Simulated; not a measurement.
Crystal: AgI.

```xyz
2
Lattice="3.8550 0.0000 0.0000 0.0000 3.8550 0.0000 0.0000 0.0000 3.8550" Properties=species:S:1:pos:R:3 pbc="T T T"
I     1.9275    1.9275    1.9275
Ag    0.0000    0.0000    0.0000
```

Measurements of this composition are mostly on another form, of space group No. 229.

Base run:

| Item | Value |
| --- | --- |
| Program | unnamed code |
| Functional | HSE06 form with a typed share of exact exchange |
| Potentials or basis | built-in PAW |
| Cutoff | 420 eV (not typed: the program's choice for these potentials) |
| k mesh | 4 × 4 × 4 |
| Occupations | fermi-dirac, width 0.05 eV |
| Spin | no spin polarisation |

Its results: band gap on the k mesh 0.66 eV, indirect (least direct gap 1.16 eV); pressure 0.5 GPa.

**Question.** The run is repeated on the same cell with these changes: screening (1/å) from 0.4 to 0.1. What comes out?

**Answer.** Band gap on the k mesh 1.30 eV, indirect (least direct gap 1.84 eV); pressure 0.3 GPa.

Caveats: spin-orbit coupling is left out, which moves the levels of the heavy elements; the PAW data sets come from PBE, with cores solved anew for the run's functional, which leaves a small shift of forces and pressure; the thresholds are loose for stress.

A k mesh can miss the band edges.

Time and hardware: of two timed runs behind this (inputs of 2 atoms), the shorter needed 8.1 s of wall time and the longer 8.2 s, on 2 threads of Intel Xeon 6975P-C (Granite Rapids). Launch command: `dft run input.yaml --threads 2 --pin off --max-ram 5632MiB --backend cpu --events-out ev --progress --plain --runs-dir out`. The hosts were shared with other jobs. The program was a development build.
